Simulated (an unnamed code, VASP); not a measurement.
**YN: VASP beside the unnamed code**

POSCAR

```
YN
1.0
    0.0000000000      2.6479930000      2.7671526850
    2.6479930000      0.0000000000      2.7671526850
    2.6479930000      2.6479930000      0.0000000000
Y N
1 1
Direct
    0.0000000000      0.0000000000      0.0000000000
    0.7500000000      0.7500000000      0.7500000000
```

INCAR.step1

```
  PREC = Accurate
  ENCUT = 520
  ISMEAR = 0
  SIGMA = 0.05
  LREAL = F
  LASPH = T
  NELM = 100
  NBANDS = 15
  GGA = PE
  ALGO = Normal
  EDIFF = 1E-4
  LWAVE = T
  LCHARG = F
```

INCAR.step2

```
  PREC = Accurate
  ENCUT = 520
  EDIFF = 1E-6
  ISMEAR = 0
  SIGMA = 0.05
  LREAL = F
  LASPH = T
  NELM = 100
  ALGO = Normal
  ISIF = 2
  LWAVE = F
  LCHARG = F
  METAGGA = R2SCAN
  LMIXTAU = T
  NBANDS = 15
  ISTART = 1
```

File KPOINTS:

```
regular mesh
0
Gamma
  10 10 10
```

Input for the unnamed code:

```yaml
crystal:
  lattice:
    - [0.0, 2.647993, 2.767152685]
    - [2.647993, 0.0, 2.767152685]
    - [2.647993, 2.647993, 0.0]
  atoms:
    - { symbol: "Y", position: [0.0, 0.0, 0.0] }
    - { symbol: "N", position: [0.75, 0.75, 0.75] }
basis:
  ecutwfc: 500
kpoints:
  mp_grid: { grid: [10, 10, 10] }
hamiltonian:
  xc: r2scan
scf:
  occupations: { method: gaussian, width: 0.05 }
output:
  forces: true
  stress: true
  eigenvalues: true
```

Change from the starting cell: strain +0.0450 x Voigt [0, 0, 1, 0, 0, 0], atoms carried along.

Alike in both runs: task single point; functional r2SCAN; k mesh 10 × 10 × 10; occupations gaussian, width 0.05 eV; no spin polarisation.

|  | VASP | unnamed code |
| --- | --- | --- |
| version | VASP 6.6.1 | unnamed code |
| potentials or method | VASP PAW PBE potentials, release 64 (Y_sv, N) | scalar-relativistic, plane waves, PAW |
| plane-wave cutoff (eV) | 520 | 500 |
| valence electrons in the cell | 16 | 16 |

|  | VASP | unnamed code | unnamed code less VASP |
| --- | --- | --- | --- |
| gap on the k mesh at the Fermi level (eV) | 2.32 | 2.31 | -0.009 |
| least direct gap on the mesh (eV) | 2.45 | 2.45 | +0.003 |
| pressure (GPa) | -6.5 | -6.5 | +0.03 |
| largest component of the traceless stress (GPa) | 1.47 | 1.47 | +0.005 |

With one functional, cell and mesh, what is left measures potentials, basis and numerics.

Caveats: the PAW data sets were made with another functional, which shifts forces and pressure a little (VASP). A k mesh can miss the band edges.

Time and hardware:

- unnamed code: 4.1 s of wall time on 1 thread (processor not recorded), started by `dft run input.yaml --threads 1 --pin off --max-ram 1228MiB --backend cpu --events-out ev --progress --plain --runs-dir out`.

Each time is that of a single run on a shared host, so it is rough. A run may also have computed things that aren't shown. The unnamed code was a development build.
